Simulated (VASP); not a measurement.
## SrAs2Ru2 in VASP: convergence with PREC

Input of the first run (PREC Low); the others differ in this setting and in those tied to it:

The input INCAR:

```
SYSTEM = SrAs2Ru2
PREC = Low
ENCUT = 520
EDIFF = 1E-7
ISMEAR = 1
SIGMA = 0.1
LREAL = .FALSE.
LASPH = .TRUE.
NELM = 80
ALGO = Fast
ISIF = 2
LWAVE = .FALSE.
LCHARG = .FALSE.
GGA = PS
```

Contents of KPOINTS:

```
Automatic mesh
0
G
  7 7 7
  0 0 0
```

File POSCAR:

```
SrAs2Ru2
1.0
   -2.0874049957      2.0874049957      5.7004824007
    2.0874049957     -2.0874049957      5.7004824007
    2.0874049957      2.0874049957     -5.7004824007
Ru Sr As
2 1 2
Direct
    0.7489400000      0.2482230000      0.4963630000
    0.2494870000      0.7525980000      0.5006370000
    0.0010180000      0.0010960000     -0.0004060000
    0.3614090000      0.3593110000      0.0082220000
    0.6435550000      0.6423230000     -0.0002600000
```

Potentials or basis: VASP PAW PBE potentials, release 64 (Ru_pv, Sr_sv, As).

Command:

```bash
$ cat potpaw_PBE.64/Ru_pv/POTCAR potpaw_PBE.64/Sr_sv/POTCAR potpaw_PBE.64/As/POTCAR > POTCAR
$ mpirun -np 1 vasp_std > vasp.out
```

The cell isn't the ideal one: atoms moved at random, drawn with an rms of 0.02 Å.

The cell is a database's computed one.

Hardware: 1 thread of Intel(R) Xeon(R) Platinum 8488C (Sapphire Rapids), on a shared host.

```csv
PREC,"energy less the tightest run, at zero smearing (meV/atom)",SCF cycles,CPU time (s),peak memory (GiB)
Low,0.06,23,520,0.5
Medium,-0.01,23,580,0.52
Single,-0.01,23,1200,0.54
Normal,0.00,23,610,0.57
```

Against the tightest run, the energy stays within 1 meV/atom from Low on. The tightest run that finished is the yardstick and may itself not be fully converged.
